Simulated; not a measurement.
NbN, DFT, PBE, all-electron PAW with datasets made for the crystal, scalar-relativistic, run on 1 thread of Arm Neoverse V1 on a shared host.

The geometry is COD entry 1538667, unchecked; take it as a test cell. The listed cell was then made from it by scaling, straining or moving an atom.

Command: `dft run input.yaml --threads 1 --pin off --max-ram 3072MiB --backend cpu --events-out ev --progress --plain --runs-dir out`

```yaml
crystal:
  lattice:
    - [0.0, 2.1945, 2.15061]
    - [2.1945, 0.0, 2.15061]
    - [2.1945, 2.1945, 0.0]
  atoms:
    - { symbol: Nb, position: [0.5, 0.5, 0.5] }
    - { symbol: "N", position: [0.0, 0.0, 0.0] }
kpoints:
  mp_grid: { grid: [13, 13, 13] }
scf:
  occupations: { method: fermi_dirac, width: 0.08 }
hamiltonian:
  xc: pbe
  pseudopotentials: { kind: all_electron, datasets: crystal }
output:
  forces: true
  stress: true
  eigenvalues: true
  efg: { contact_densities: true }
```

Task: How large is the problem that the program sets up?

Result: 196 irreducible k-points, 339 plane waves at Γ, 15 bands.

Task: About how long does it take, and how much memory does it use?

Result: 15 s of wall time for 8 SCF iterations, with a peak of 0.54 GiB. Times on shared machines scatter by tens of per cent.

Task: And the same cell and mesh by frozen-core PAW, asked for forces, stress, eigenvalues, efg, on the same hardware?

Result: 5.6 s, peak memory 0.37 GiB.
